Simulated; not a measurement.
Cell and atoms are relaxed with the symmetry kept. Start:

```cif
data_structure
_symmetry_space_group_name_H-M 'P 1'
_symmetry_Int_Tables_number 1
_cell_length_a 6.4231
_cell_length_b 6.4231
_cell_length_c 6.4231
_cell_angle_alpha 141.142
_cell_angle_beta 141.142
_cell_angle_gamma 56.124
_cell_volume 103.50
loop_
_atom_site_label
_atom_site_type_symbol
_atom_site_fract_x
_atom_site_fract_y
_atom_site_fract_z
_atom_site_occupancy
Na1 Na 0.00000 0.00000 0.00000 1
Ga1 Ga 0.38929 0.38929 0.00000 1
Ga2 Ga 0.61071 0.61071 0.00000 1
Ga3 Ga 0.75000 0.25000 0.50000 1
Ga4 Ga 0.25000 0.75000 0.50000 1
```

Method: DFT PBE+D3(BJ), scalar-relativistic, plane waves, PAW.

Plane waves to 420 eV, a k mesh through Γ of 12×12×12 on the computed 5-atom cell and Gaussian smearing (0.10 eV); no spin polarisation.

Question: What does it relax to?

Answer: The volume decreases by 1.05 Å³/atom to 19.65 Å³/atom, and the energy falls by 7.4 meV/atom. Final structure:
```
Na Ga
1.0
    -2.09433    2.09433    5.60064
     2.09433   -2.09433    5.60064
     2.09433    2.09433   -5.60064
Na Ga
1 4
Direct
  0.00000 0.00000 0.00000
  0.38996 0.38996 0.00000
  0.61004 0.61004 0.00000
  0.75000 0.25000 0.50000
  0.25000 0.75000 0.50000
```

Course of the relaxation (steps run on the plane waves of an earlier cell, and the basis is chosen afresh near the end, so energy and pressure can step there; trial steps that raised the energy were taken back; energies are free energies):

| step | E − E_final (meV/atom) | largest force component (eV/Å) | P (GPa) | V (Å³/atom) |
| --- | --- | --- | --- | --- |
| 1 | 7.4 | 0.002 | -2.16 | 20.70 |
| 2 | 0.4 | 0.029 | -0.67 | 19.93 |
| 3 | -0.3 | 0.008 | 0.08 | 19.62 |
| 4 | -0.3 | 0.003 | 0.00 | 19.65 |
| 5 | 0.0 | 0.003 | 0.01 | 19.65 |

The PBE+D3(BJ) cell relaxation behind this (5 atoms in its input) needed 2.5 min of wall time on one thread (processor not recorded). The program was a development build.
